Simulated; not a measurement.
Space group R3m:H (No. 160). a = 3.016 Å, b = 3.016 Å, c = 17.323 Å, α = 90.00°, β = 90.00°, γ = 120.00°
```csv
atom,site,symmetry,x,y,z
Al,3a,3m,0.0000,0.0000,0.1929
Al,3a,3m,0.6667,0.3333,0.0266
O,3a,3m,0.0000,0.0000,0.0282
O,3a,3m,0.3333,0.6667,0.2488
O,3a,3m,0.6667,0.3333,0.1398
```

Equation of state of this Al2O3 structure (not necessarily the ground state), with shape and atoms relaxed at each volume where symmetry leaves them free. Method: DFT PBEsol, scalar-relativistic, plane waves, PAW.

Cutoff 420 eV; k points 12×12×12 on the computed 5-atom cell (Γ-centred); Gaussian smearing, width 0.02 eV; no spin polarisation.

| V (Å³/atom) | E − E(largest V) (meV/atom) | P (GPa) | gap on mesh (eV) |
| --- | --- | --- | --- |
| 8.004 | 58.48 | 36.39 | 5.17 |
| 8.277 | 6.33 | 25.11 | 4.87 |
| 8.550 | -27.98 | 15.43 | 4.59 |
| 8.823 | -47.05 | 7.13 | 4.33 |
| 9.096 | -52.97 | 0.00 | 4.07 |
| 9.369 | -47.63 | -6.13 | 3.82 |
| 9.641 | -32.65 | -11.38 | 3.59 |
| 10.005 | 0.00 | -17.18 | 3.29 |

Problem. Fit a third-order Birch–Murnaghan equation to E(V).

Solution. V0 = 9.10 Å³/atom, B0 = 220 GPa, B0' = 4.1.

This form isn't the usual stable structure of the compound.

Wall times with 5 atoms in the input, where recorded: PBEsol cell relaxation, 46 s on 4 threads of Arm Neoverse N1; PBEsol fixed-volume relaxation (7 runs), 57 to 97 s each on one thread of Arm Neoverse V1. The times give a sense of scale, and aren't a controlled comparison. The hosts were shared, and the program was a development build.
